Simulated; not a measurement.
The cell is COD entry 9008865, as deposited and not checked against the literature; nothing was relaxed. The listed cell was then made from it by scaling, straining or moving an atom.

CuCl: DFT, PBE, PAW with the program's default frozen-core files, scalar-relativistic. What sets it apart from a plain run of this crystal: equal xy, yz and zx engineering shear strains of +3 %.

Command: `dft run input.yaml --threads 1 --pin off --max-ram 6144MiB --backend cpu --events-out ev --progress --plain --runs-dir out` The run took 60 s on 1 thread of Intel(R) Xeon(R) 6975P-C (Granite Rapids), on a shared host, peak memory 1.1 GiB.

```yaml
crystal:
  lattice:
    - [3.9100002906, 0.0586500044, 0.0586500044]
    - [-1.9042077516, 3.3568345783, 0.0214673915]
    - [0.0963, 0.0963, 6.42]
  atoms:
    - { symbol: Cu, position: [0.3333333333, 0.6666666667, 0.0] }
    - { symbol: Cu, position: [0.6666666667, 0.3333333333, 0.5] }
    - { symbol: Cl, position: [0.3333333333, 0.6666666667, 0.385] }
    - { symbol: Cl, position: [0.6666666667, 0.3333333333, 0.885] }
kpoints:
  mp_grid: { grid: [12, 12, 7] }
scf:
  occupations: { method: fermi_dirac, width: 0.03 }
hamiltonian:
  xc: pbe
  pseudopotentials: { kind: paw }
output:
  forces: true
  stress: true
  eigenvalues: true
  efg: { contact_densities: true }
```

Output (standing set-up lines are left out):

```
Crystal: 4 atoms, lattice volume = 84.943 Å³
Basis set: ecut = 420 eV, 1685 PW (Γ), exchange–correlation on 54×54×90 points (8 copies of the dense FFT grid, shifted against one another)
Symmetry: 1 space group operations
Space group: P1 (ITA 1), of the structure as read, at distance tolerance 4.4e-5 Å
k-points: 506 of 1008 (time reversal used)
SCF iter   1: F=—  HF=-15410.796867 eV  |F-HF|=—  |Δ(HF+E_count)|=         —  Δρ=1.54e-3  dr2=1.24e-3  ethr=1.77e-3  ⟨swp⟩=6.5  Hψ=69447  notcnv=0  defer=12
preconditioner: auto → Resta (q_TF=auto, 2.514 Å⁻¹)  ε∞=7.7  [insulator: Δε(μ)=0.437 eV  Ē_g=9.314 eV  σ=0.030 eV  W_gap=1.00  n_scr=22 (ndim 8)  ℏωp=24.2 eV  f_vac=0.165  D(μ)=0.00/eV (n_scr^D=0)  ε∞_Penn≈7.7]
SCF iter   2: F=—  HF=-15410.797372 eV  |F-HF|=—  |Δ(HF+E_count)|=   5.06e-4  Δρ=9.97e-4  dr2=4.69e-4  ethr=2.38e-6  ⟨swp⟩=3.2  Hψ=38778  notcnv=0  defer=164
SCF iter   3: F=—  HF=-15410.797212 eV  |F-HF|=—  |Δ(HF+E_count)|=   1.60e-4  Δρ=3.88e-4  dr2=1.20e-4  ethr=9.02e-7  ⟨swp⟩=2.5  Hψ=27376  notcnv=0  defer=30
automatic band count: iteration 3 solves 31 bands in place of 32: the levels show a gap, and the empty bands left out lie too high to hold charge; the band table lists the bands solved (type scf.n_extra_bands for more)
SCF iter   4: F=—  HF=-15410.797238 eV  |F-HF|=—  |Δ(HF+E_count)|=   2.60e-5  Δρ=1.20e-4  dr2=1.85e-5  ethr=2.30e-7  ⟨swp⟩=2.5  Hψ=22117  notcnv=0  defer=30
SCF iter   5: F=—  HF=-15410.797249 eV  |F-HF|=—  |Δ(HF+E_count)|=   1.04e-5  Δρ=5.38e-5  dr2=3.56e-6  ethr=3.57e-8  ⟨swp⟩=2.0  Hψ=23037  notcnv=0  defer=30
SCF iter   6: F=—  HF=-15410.797252 eV  |F-HF|=—  |Δ(HF+E_count)|=   3.13e-6  Δρ=1.75e-5  dr2=2.64e-7  ethr=6.85e-9  ⟨swp⟩=2.0  Hψ=22964  notcnv=0  defer=30
SCF iter   7: F=—  HF=-15410.797252 eV  |F-HF|=—  |Δ(HF+E_count)|=   3.44e-7  Δρ=2.25e-5  dr2=2.58e-7  ethr=1.92e-10  ⟨swp⟩=7.6  Hψ=68188  notcnv=0
SCF iter   8: F=-15410.797252 eV  HF=-15410.797252 eV  |F-HF|=3.02e-8  |Δ(HF+E_count)|=   3.76e-8  Δρ=8.83e-6  dr2=4.53e-8  ethr=1.92e-10  ⟨swp⟩=2.6  Hψ=58792  notcnv=0
SCF 1 converged in 8 iterations: F = -15410.797252 eV  dr2 = 4.53e-8
  greatest PAW one-centre occupation: 1.000 electrons in one spin orbital (limit 2), on the Cu atom at site 1 (counted from 0), in its partial waves of l = 0
SCF converged after 8 iterations
Free energy (F): -15410.797252 eV
Harris-Foulkes:  -15410.797252 eV  (|F-HF|=3.02e-8)
Internal energy: -15410.797250 eV  (E = F + TS)
E sigma→0 (E₀):  -15410.797251 eV
Entropy (-TS):   -0.000002 eV (-0.001 meV/atom)
Fermi energy:    6.785201 eV
--- Per-component energies (eV) ---
  E_band       = -1072.651068
  E_kinetic    = 922.028247
  E_local      = -11974.581827  (includes V_loc(G=0)·N_el)
  E_nonlocal   = 875.950361
  E_hartree    = 5265.408250
  E_xc         = -386.481810
  E_vxc        = -466.011623  (∫ρ·V_xc dr)
  E_paw        = -4678.645660  (= ΣΔE_a)
  E_vpaw       = -960.837341  (= ΣTr[D̂ρ^β])
  E_aug_tail   = 0.000767  (compensation charges beyond the density's cutoff)
  E_ewald      = -5434.475578
  E_smearing   = -0.000002  (= −TS)
  E_closure    = -0.000000  (closes the sum)
  Σ components = -15410.797252   (vs F -15410.797252, Δ=0.00e0)
--- Forces (eV/Å), atoms counted from 1 ---
  atom   1  Cu    -0.06393236    -0.01511015     0.05035608
  atom   2  Cu     0.02633506    -0.02054016     0.04453648
  atom   3  Cl    -0.04904253     0.02095184    -0.03982527
  atom   4  Cl     0.08663307     0.01469364    -0.05500445
  max |Σ_I F_I| component: 6.28e-5 eV/Å
--- Stress (GPa, compression-positive) ---
       -2.202969      -0.685600      -0.357363
       -0.685600      -2.219401      -0.354896
       -0.357363      -0.354896      -2.668826
  P = ⅓ Tr σ = -2.3637 GPa (-23.637 kbar)
--- PAW observables at the nuclei: V_zz in 10²¹ V/m², potentials from the cell's mean, atoms counted from 1 ---
  atom   1  Cu V_zz =    -1.047784   η = 0.9426   by run symmetry: allowed
            electrostatic potential = -3753.479459 V   contact ρ = 147533.583773 e/Å³
  atom   2  Cu V_zz =    +1.005609   η = 0.5902   by run symmetry: allowed
            electrostatic potential = -3753.478942 V   contact ρ = 147533.492141 e/Å³
  atom   3  Cl V_zz =    -1.364319   η = 0.9911   by run symmetry: allowed
            electrostatic potential = -1773.803060 V   contact ρ = 24095.049324 e/Å³
  atom   4  Cl V_zz =    -1.146794   η = 0.4224   by run symmetry: allowed
            electrostatic potential = -1773.801534 V   contact ρ = 24095.037030 e/Å³
--- Band table (eV; the first three rows and the last of 506) ---
  k-point 0: bands = ["-104.3911", "-104.3867", "-61.8259", "-61.8230", "-61.8212", "-61.8193", "-61.8168", "-61.8123", "-10.2150", "-9.8487", "0.3373", "1.7113", "1.7298", "1.8002", "1.8227", "1.9904", "5.1161", "5.1362", "5.2969", "5.3038", "5.3722", "6.0870", "6.1274", "6.3034", "6.4966", "6.5478", "6.9719", "9.0458", "12.9422", "13.0169", "13.2688"]
  k-point 1: bands = ["-104.3910", "-104.3867", "-61.8259", "-61.8230", "-61.8212", "-61.8193", "-61.8168", "-61.8123", "-10.1979", "-9.8680", "0.4012", "1.7101", "1.7288", "1.7984", "1.8215", "1.8816", "5.1272", "5.1464", "5.2918", "5.2986", "5.4130", "6.1043", "6.1447", "6.1967", "6.4784", "6.5247", "7.2148", "9.0321", "12.8143", "12.9660", "13.1462"]
  k-point 2: bands = ["-104.3910", "-104.3867", "-61.8259", "-61.8230", "-61.8212", "-61.8193", "-61.8168", "-61.8123", "-10.1494", "-9.9212", "0.5862", "1.5807", "1.7196", "1.7337", "1.7963", "1.8190", "5.1572", "5.1739", "5.2739", "5.2819", "5.5261", "6.0255", "6.1569", "6.1978", "6.4178", "6.4612", "7.7311", "8.9584", "12.4775", "12.6362", "13.0739"]
  k-point 505: bands = ["-104.3910", "-104.3866", "-61.8262", "-61.8230", "-61.8215", "-61.8193", "-61.8168", "-61.8123", "-9.7770", "-9.7510", "0.2368", "0.2996", "1.6510", "1.7027", "1.7446", "1.8501", "5.2037", "5.2382", "5.2796", "5.2932", "5.3079", "5.3200", "5.6426", "5.7325", "5.7509", "5.8479", "9.6002", "9.8955", "11.5548", "11.7201", "13.7615"]
```
